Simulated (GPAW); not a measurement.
The system is MoSe2.

```
CELL_PARAMETERS angstrom
3.28800 0.00000 0.00000
-1.64400 2.84749 0.00000
0.00000 0.00000 12.90000
ATOMIC_POSITIONS crystal
Mo 0.66667 0.33333 0.75000
Mo 0.33333 0.66667 0.25000
Se 0.66667 0.33333 0.37500
Se 0.33333 0.66667 0.87500
Se 0.66667 0.33333 0.12500
Se 0.33333 0.66667 0.62500
```

```yaml
Program: GPAW 26.7.0
Task: relaxation of cell and atoms
Functional: PW91
Dispersion: D4
Potentials_or_basis: PAW data sets generated in the run's folder for this functional
Cutoff: 600 eV
Basis: pw
k_mesh: 6 × 6 × 2
Occupations: fermi-dirac, width 0.05 eV
Spin: no spin polarisation
```

At the start: pressure 5.2 GPa; volume 20.13 Å³/atom.

Task: Where does the relaxation end?

Result: Over 15 steps the energy falls by 21.6 meV/atom; space group P6_3/mmc (No. 194, to 0.05 Å).

Step by step:
```tsv
step	energy change (eV)	largest force (eV/Å)	pressure (GPa)	volume (Å³)
1	0.0000	1.0997	5.22	120.78
2	-0.0746	0.7005	3.15	121.34
3	-0.1270	0.0604	-0.16	122.28
4	-0.1274	0.0204	-0.35	122.31
5	-0.1275	0.0067	-0.39	122.26
6	-0.1279	0.0211	-0.39	122.02
7	-0.1282	0.0270	-0.26	121.68
8	-0.1285	0.0116	-0.06	121.41
9	-0.1285	0.0034	0.04	121.32
10	-0.1286	0.0145	0.09	121.28
11	-0.1287	0.0287	0.16	121.21
12	-0.1289	0.0403	0.20	121.08
13	-0.1291	0.0370	0.17	120.90
14	-0.1293	0.0173	0.08	120.80
15	-0.1293	0.0033	0.01	120.80
```

Final structure:
```
Mo Se
1.0
     3.29222    0.00000    0.00000
    -1.64611    2.85115    0.00000
     0.00000    0.00000   12.86937
Mo Se
2 4
Direct
  0.66667 0.33333 0.75000
  0.33333 0.66667 0.25000
  0.66667 0.33333 0.37982
  0.33333 0.66667 0.87982
  0.66667 0.33333 0.12018
  0.33333 0.66667 0.62018
```

Caveat: the k mesh is coarse; the real-space grid changes only in steps as the cell moves.

Timing: the PW91+D4 cell relaxation behind this (6 atoms in its input) took 20 min (wall time) on one thread of Arm Neoverse V1. The host was shared with other jobs.
